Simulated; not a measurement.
# TeO2: the band gap up the ladder of functionals

One table from this session's results is given with a row withheld; the runs are named, their logs left out.

The runs shown are made with an electronic-structure code. PAW datasets, plane waves. No spin polarisation and no zero-point or thermal motion.

### The system as given

The cell was relaxed beforehand with r2SCAN.

Space group P4_32_12 (No. 96), tetragonal; a = 4.845 Å, c = 7.704 Å in the conventional setting, 15.07 Å³ an atom. Around Te lie 4 O at 1.88–2.13 Å; around O lie 2 Te at 1.88–2.13 Å.

The structure in full:

```cif
data_structure
_symmetry_space_group_name_H-M 'P4_32_12'
_symmetry_Int_Tables_number 96
_cell_length_a 4.8445
_cell_length_b 4.8445
_cell_length_c 7.7039
_cell_angle_alpha 90.000
_cell_angle_beta 90.000
_cell_angle_gamma 90.000
_cell_volume 180.81
loop_
_atom_site_label
_atom_site_type_symbol
_atom_site_symmetry_multiplicity
_atom_site_Wyckoff_symbol
_atom_site_fract_x
_atom_site_fract_y
_atom_site_fract_z
_atom_site_occupancy
Te1 Te 4 a 0.02991 0.02991 0.00000 1
O1 O 8 b 0.26192 0.13891 0.18400 1
```

Set-up of the first run:

input.yaml

```yaml
crystal:
  lattice:
    - [4.8445139435, 0.0, 0.0]
    - [0.0, 4.8445139435, 0.0]
    - [0.0, 0.0, 7.7039250967]
  atoms:
    - { symbol: Te, position: [0.0299135308, 0.0299135308, 0.0] }
    - { symbol: Te, position: [0.4700864692, 0.5299135308, 0.75] }
    - { symbol: Te, position: [0.5299135308, 0.4700864692, 0.25] }
    - { symbol: Te, position: [0.9700864692, 0.9700864692, 0.5] }
    - { symbol: O, position: [0.2619249702, 0.1389132727, 0.184000001] }
    - { symbol: O, position: [0.3610867273, 0.7619249702, 0.934000001] }
    - { symbol: O, position: [0.6389132727, 0.2380750298, 0.434000001] }
    - { symbol: O, position: [0.7619249702, 0.3610867273, 0.065999999] }
    - { symbol: O, position: [0.2380750298, 0.6389132727, 0.565999999] }
    - { symbol: O, position: [0.7380750298, 0.8610867273, 0.684000001] }
    - { symbol: O, position: [0.1389132727, 0.2619249702, 0.815999999] }
    - { symbol: O, position: [0.8610867273, 0.7380750298, 0.315999999] }
kpoints:
  mp_grid: { grid: [6, 6, 4] }
  band_path:
    path:
      - [[0.0, 0.0, 0.0], [2.941934054016e-50, 0.5, 1.265270519488e-33], [0.5, 0.5, 1.050129008563e-18], [0.0, 0.0, 0.0], [-4.15024981909e-36, -1.862591647585e-50, 0.5], [-4.15024981909e-36, 0.5, 0.5], [0.5, 0.5, 0.5], [-4.15024981909e-36, -1.862591647585e-50, 0.5]]
      - [[2.941934054016e-50, 0.5, 1.265270519488e-33], [-4.15024981909e-36, 0.5, 0.5]]
      - [[0.5, 0.5, 1.050129008563e-18], [0.5, 0.5, 0.5]]
    npoints: 10
hamiltonian:
  xc: pbe
scf:
  occupations: { method: fermi_dirac, width: 0.02 }
  n_extra_bands: 7
output:
  forces: true
  stress: true
  eigenvalues: true
  write_density: true
  write_potential: true
  elf: true
  volumetric_format: npy
```

Steps of the session up to this table: PBE bands along the symmetry lines; Single point with r2SCAN; Single point with HSE06; Single point with PBE+SOC; PBE0.

One of the session's tables, all rows but one given; the rest of the session is left out.

```
  level  gap (eV)
    PBE         ?
 r2SCAN      3.43
  HSE06      4.16
PBE+SOC      2.96
   PBE0      4.88
```

Estimate the missing values for PBE.

**Answer.** gap (eV): 3.04. In the column «gap (eV)» it lies between PBE+SOC (2.96) and r2SCAN (3.43).

Meshes: PBE 6×6×4, r2SCAN 6×6×4, HSE06 4×4×2, PBE+SOC 6×6×4, PBE0 4×4×2

What this shows: The gap runs from 2.96 eV (PBE+SOC) to 4.88 eV (PBE0). PBE reaches 73 % of the HSE06 value, and r2SCAN 82 %. PBE0 lies 0.72 eV above HSE06, which differs from it by screening the long-range exchange.

To keep in mind: Warnings in the runs' records: stress exchange threshold loose, stress scf threshold loose.

Time and hardware: 5 timed runs behind this (inputs of 12 atoms) needed 10 to 62 s of wall time each (median 13 s), on one NVIDIA H100 GPU, with 2 threads of AMD EPYC 7R13 (Zen 3). Among them: r2SCAN single point, 10 s; PBE band structure, 12 s; PBE0 single point, 50 s; HSE06 single point, 62 s. This isn't a like-for-like benchmark. The hosts were shared with other jobs. The program was a development build.
